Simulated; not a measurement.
# TaC under changes of volume

One of the cells (10.985 Å³/atom); the others are scaled copies at fixed shape and fractional positions:

```
Ta C
1.0
     0.00000    2.22300    2.22300
     2.22300    0.00000    2.22300
     2.22300    2.22300    0.00000
Ta C
1 1
Direct
  0.00000 0.00000 0.00000
  0.50000 0.50000 0.50000
```

```yaml
Program: an electronic-structure code
Functional: PBE
Potentials_or_basis: built-in PAW
Cutoff: "420 eV (not typed: the program's choice for these potentials)"
k_mesh: 10 × 10 × 10
Occupations: fermi-dirac, width 0.05 eV
Spin: no spin polarisation
```

```tsv
volume (Å³/atom)	energy over the lowest point (meV/atom)	pressure (GPa)
10.326	79.77	31.3
10.546	43.16	22.2
10.766	18.43	14.0
10.985	4.39	6.6
11.205	0.00	-0.1
11.425	4.36	-6.1
11.645	?	?
```

Task: What does the run at 11.645 Å³/atom give?

Result: Energy over the lowest point 16.57 meV/atom; pressure -11.6 GPa.

Worked out: A Birch-Murnaghan fit of order 3 (a polynomial in V^(-2/3)) to the other rows has its minimum at 11.20 Å³/atom with B0 = V·E''(V) = 325 GPa and B' = 4.1. It gives 16.67 meV/atom at 11.645 Å³/atom, against the run's 16.57, and -dE/dV = -11.7 GPa, against -11.6.

Energies are extrapolated to zero smearing.

Cost: 7 timed runs behind this (PBE single point; inputs of 2 atoms) took 0.73 to 0.96 s of wall time each (median 0.88 s), on one thread of Intel Xeon at 2.3 GHz. Launch command: `dft run input.yaml --threads 1 --pin off --max-ram 3584MiB --backend cpu --events-out ev --progress --plain --runs-dir out`. The hosts were shared, so the times are rough. The program was a development build.
